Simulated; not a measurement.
The system is HgSe.

```
Hg Se
1.0
     0.00000    2.90461    2.90461
     2.90461    0.00000    2.90461
     2.90461    2.90461    0.00000
Hg Se
1 1
Direct
  0.00000 0.00000 0.00000
  0.50000 0.50000 0.50000
```

Measurements of this composition are mostly on another form, of space group No. 216.

| Item | Value |
| --- | --- |
| Program | unnamed code |
| Task | relaxation of cell and atoms |
| Functional | BLYP |
| Potentials or basis | built-in PAW |
| Cutoff | 420 eV (not typed: the program's choice for these potentials) |
| k mesh | 8 × 8 × 8 |
| Occupations | fermi-dirac, width 0.05 eV |
| Spin | no spin polarisation |

At the start: volume 24.51 Å³/atom.

**Question.** How do energy, volume and symmetry change on relaxing?

**Answer.** It ends after 5 steps and the volume is 26.60 Å³/atom (+8.5 %); space group Fm-3m (No. 225, to 0.05 Å).

The path:
```csv
step,energy change (eV),largest force (eV/Å),volume (Å³)
1,0.0000,0.0000,49.01
2,-0.0429,0.0000,54.98
3,-0.0507,0.0000,53.47
4,-0.0510,0.0000,53.19
5,-0.0518,0.0000,53.19
```

Final structure:
```
Hg Se
1.0
     0.00000    2.98493    2.98493
     2.98493    0.00000    2.98493
     2.98493    2.98493    0.00000
Hg Se
1 1
Cartesian
  0.0000 0.0000 0.0000
  2.9849 2.9849 2.9849
```

Caveat: the plane-wave basis is chosen anew once the cell has moved, so the energies of steps on either side of that aren't comparable; the PAW data sets come from PBE, with cores solved anew for the run's functional, which leaves a small shift of forces and pressure.

Cost: the BLYP cell relaxation behind this (2 atoms in its input) needed 6.3 s of wall time on 2 threads of Arm Neoverse V1, with a peak memory of 0.35 GiB. Launch command: `dft run input.yaml --threads 2 --pin off --max-ram 5632MiB --backend cpu --events-out ev --progress --plain --runs-dir out`. The host was shared, so the time is rough. The program was a development build.
